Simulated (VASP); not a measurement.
A run of VASP 6.6.1:

INCAR

```
SYSTEM = SnSb
PREC     = Accurate       ! precision mode
ENCUT    = 520            ! plane-wave cutoff, eV
EDIFF    = 1E-7           ! SCF threshold, eV
ISMEAR   = -1             ! smearing method
SIGMA    = 0.05           ! smearing width, eV
LREAL    = .FALSE.        ! projectors in reciprocal space
LASPH    = .TRUE.         ! aspherical terms in the spheres
NELM     = 80             ! most SCF steps
ALGO     = Normal         ! electronic algorithm
ISIF     = 2              ! what is computed and relaxed
LWAVE    = .FALSE.        ! write WAVECAR
LCHARG   = .FALSE.        ! write CHGCAR
GGA      = PE             ! functional
NBANDS   = 16             ! bands
```

File KPOINTS:

```
regular mesh
0
G
  8 8 8
  0 0 0
```

The input POSCAR:

```
SnSb
1.0
    0.0000000000      3.0650000000      3.0650000000
    3.0650000000      0.0000000000      3.0650000000
    3.0650000000      3.0650000000      0.0000000000
Sb Sn
1 1
Direct
    0.4998370000      0.5028830000      0.5009640000
   -0.0082790000      0.0069760000      0.0074690000
```

Potentials or basis: VASP PAW PBE potentials, release 64 (Sb, Sn_d).

Launch:

```console
$ cat potpaw_PBE.64/Sb/POTCAR potpaw_PBE.64/Sn_d/POTCAR > POTCAR
$ mpirun -np 1 vasp_std > vasp.out
```

Hardware: 1 thread of Intel(R) Xeon(R) Platinum 8488C (Sapphire Rapids), with other jobs on the host.

Task: How long does it take, and how much memory?

Result: Wall time 120 s on 1 thread of Intel(R) Xeon(R) Platinum 8488C (Sapphire Rapids), with other jobs on the host, peak memory 0.36 GiB. Counts: scf iterations 13, k points 260.
